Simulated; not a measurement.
Input, command and steps of a relaxation.

```yaml
crystal:
  lattice:
    - [1.941269566, 1.1207925065, 6.3438896618]
    - [-1.941269566, 1.1207925065, 6.3438896618]
    - [0.0, -2.241585013, 6.3438896618]
  atoms:
    - { symbol: Ga, position: [0.9975033829, 0.9975033829, 0.9975033829] }
    - { symbol: Ga, position: [0.5025786388, 0.5025786388, 0.5025786388] }
    - { symbol: P, position: [0.6251109482, 0.6251109482, 0.6251109482] }
    - { symbol: As, position: [0.1248070201, 0.1248070201, 0.1248070201] }
basis:
  ecutwfc: 420
kpoints:
  mp_grid: { grid: [12, 12, 12] }
hamiltonian:
  xc: pbesol
scf:
  occupations: { method: gaussian, width: 0.02 }
output:
  forces: true
  stress: true
  eigenvalues: true
  write_density: true
  write_potential: true
  elf: true
  volumetric_format: npy
relax:
  adjacent_minimum: "off"
  f_tol: 0.01
  max_steps: 30
  cell: { stress_tol: 0.1, fix: [volume] }
```

```bash
dft run input.yaml --threads 1 --pin off --max-ram 2560MiB --backend cpu --events-out ev --progress --plain --runs-dir out
```

These are results of an electronic-structure code, DFT PBEsol, scalar-relativistic, plane waves, PAW, not measurements.

The volume is held at 0.97 times that of the relaxed cell.

Of 3 frames 3 are shown, positions in Å and forces in eV/Å; the SCF threshold varies from step to step. Steps run on the plane waves of an earlier cell, with a Pulay correction in the pressure. The basis is chosen afresh for the last frame, the zero of the energies, and at times for earlier ones too; energy and pressure step there, also at an unchanged geometry.

```xyz
4
Lattice="1.9413 1.1208 6.3439 -1.9413 1.1208 6.3439 0.0000 -2.2416 6.3439" Properties=species:S:1:pos:R:3:forces:R:3 pbc="T T T" step=1 free_energy_over_end_meV_per_atom=0.01 pressure_GPa=2.51
Ga    0.0000    0.0000   18.9842    0.0000    0.0000   -0.0073
Ga    0.0000    0.0000    9.5649    0.0000    0.0000    0.0078
P     0.0000    0.0000   11.8969    0.0000    0.0000    0.0246
As    0.0000    0.0000    2.3753    0.0000    0.0000   -0.0251
4
Lattice="1.9412 1.1207 6.3445 -1.9412 1.1207 6.3445 0.0000 -2.2415 6.3445" Properties=species:S:1:pos:R:3:forces:R:3 pbc="T T T" step=2 free_energy_over_end_meV_per_atom=0.00 pressure_GPa=2.50
Ga    0.0000    0.0000   18.9852    0.0000    0.0000   -0.0006
Ga    0.0000    0.0000    9.5669    0.0000    0.0000   -0.0033
P     0.0000    0.0000   11.8997    0.0000    0.0000    0.0019
As    0.0000    0.0000    2.3735    0.0000    0.0000    0.0020
4
Lattice="1.9412 1.1207 6.3445 -1.9412 1.1207 6.3445 0.0000 -2.2415 6.3445" Properties=species:S:1:pos:R:3:forces:R:3 pbc="T T T" step=3 free_energy_over_end_meV_per_atom=0.00 pressure_GPa=2.50
Ga    0.0000    0.0000   18.9852    0.0000    0.0000   -0.0006
Ga    0.0000    0.0000    9.5669    0.0000    0.0000   -0.0033
P     0.0000    0.0000   11.8997    0.0000    0.0000    0.0019
As    0.0000    0.0000    2.3735    0.0000    0.0000    0.0020
```

The run took 3 min on 1 thread of Intel(R) Xeon(R) Platinum 8259CL CPU @ 2.50GHz (Skylake/Cascade Lake) (shared host), peak memory 0.68 GiB.